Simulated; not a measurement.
Input and command of a calculation (plane waves; scalar-relativistic PAW potentials unless the input names others):

```yaml
crystal:
  lattice:
    - [4.0751523412, 0.0, 0.0]
    - [-2.0375761706, 3.5291854518, 0.0]
    - [0.0, 0.0, 6.5536710331]
  atoms:
    - { symbol: Ga, position: [0.6666666667, 0.3333333333, 0.4999503393] }
    - { symbol: Ga, position: [0.3333333333, 0.6666666667, 0.9999503393] }
    - { symbol: P, position: [0.6666666667, 0.3333333333, 0.8740496607] }
    - { symbol: P, position: [0.3333333333, 0.6666666667, 0.3740496607] }
basis:
  ecutwfc: 420
kpoints:
  mp_grid: { grid: [12, 12, 4] }
hamiltonian:
  xc: pbe
scf:
  occupations: { method: gaussian, width: 0.05 }
  eigensolver: { kind: davidson }
output:
  forces: true
  eigenvalues: true
  stress: true
```

```bash
dft run input.yaml --threads 2 --pin off --max-ram 5120MiB --backend cpu --events-out ev --progress --plain --runs-dir out
```

Abridged log:
```
Basis set: ecut = 420 eV, 1809 PW (Γ), exchange–correlation on 60×60×90 points (8 copies of the dense FFT grid, shifted against one another)
Bands: 22, of which v1, the nominal top of the filled ones, is band 18 counted from 1 (17 counted from 0)
Symmetry: 12 space group operations
k-points: 57 of 576 (time reversal used)
SCF iter   1: F=—  HF=-9078.802324 eV  |F-HF|=—  |Δ(HF+E_count)|=         —  Δρ=1.12e-3  dr2=2.03e-3  ethr=1.77e-3  ⟨swp⟩=7.4  Hψ=5384  notcnv=0
SCF iter   2: F=—  HF=-9078.803245 eV  |F-HF|=—  |Δ(HF+E_count)|=   9.21e-4  Δρ=5.45e-4  dr2=4.60e-4  ethr=5.64e-6  ⟨swp⟩=4.6  Hψ=3961  notcnv=0  defer=36
SCF iter   3: F=—  HF=-9078.803452 eV  |F-HF|=—  |Δ(HF+E_count)|=   2.07e-4  Δρ=1.94e-4  dr2=4.93e-5  ethr=1.28e-6  ⟨swp⟩=3.2  Hψ=2840  notcnv=0  defer=11
SCF iter   4: F=—  HF=-9078.803483 eV  |F-HF|=—  |Δ(HF+E_count)|=   3.11e-5  Δρ=9.40e-5  dr2=1.47e-5  ethr=1.37e-7  ⟨swp⟩=3.8  Hψ=3320  notcnv=0  defer=2
SCF iter   5: F=—  HF=-9078.803504 eV  |F-HF|=—  |Δ(HF+E_count)|=   2.07e-5  Δρ=2.15e-5  dr2=5.95e-7  ethr=1.68e-9  ⟨swp⟩=4.1  Hψ=5365  notcnv=0  defer=1
SCF iter   6: F=-9078.803505 eV  HF=-9078.803505 eV  |F-HF|=9.15e-8  |Δ(HF+E_count)|=   1.35e-6  Δρ=7.96e-6  dr2=4.73e-8  ethr=1.65e-9  ⟨swp⟩=3.6  Hψ=3401  notcnv=0  defer=1
SCF 1 converged in 6 iterations: F = -9078.803505 eV  dr2 = 4.73e-8
  Residual-converged pass: ⟨swp⟩=3.8  Hψ=3304  notcnv=0  max |occ|·‖R‖ = 6.6e-6 eV (tolerance 6.7e-6 eV) dr2=4.76e-8  dr2_onsite=9.68e-9  max |Δocc| = 5.0e-24
SCF converged after 6 iterations
Free energy (F): -9078.803505 eV
Harris-Foulkes:  -9078.803505 eV  (|F-HF|=9.15e-8)
Internal energy: -9078.803505 eV  (E = F + TS)
E sigma→0 (E₀):  -9078.803505 eV
Fermi energy:    5.714080 eV
--- Forces (eV/Å), atoms counted from 1 ---
  atom   1  Ga     0.00000000     0.00000000    -0.11914872
  atom   2  Ga     0.00000000     0.00000000    -0.11914872
  atom   3  P      0.00000000     0.00000000     0.11915639
  atom   4  P      0.00000000     0.00000000     0.11915639
--- Stress (GPa, compression-positive) ---
       -7.910329       0.000000       0.000000
        0.000000      -7.910329       0.000000
        0.000000       0.000000      -5.075735
  P = ⅓ Tr σ = -6.9655 GPa (-69.655 kbar)
```

Apart from outputs and empty bands, the input differs from a reference run on usual settings in scf.eigensolver.kind: not typed → "davidson". The reference, at the same geometry (not necessarily relaxed), gave pressure -6.97 GPa, largest force 0.119 eV/Å, gap on the mesh 0.66 eV. This run converged in 6 SCF iterations (reference: 6) with an energy at zero smearing within 0.01 meV/atom of the reference's, pressure -6.97 GPa, largest force 0.119 eV/Å, gap on the mesh 0.66 eV.

It took 16 s on 2 threads of Intel(R) Xeon(R) Processor @ 2.50GHz (Skylake/Cascade Lake), on a shared host, peak memory 0.38 GiB.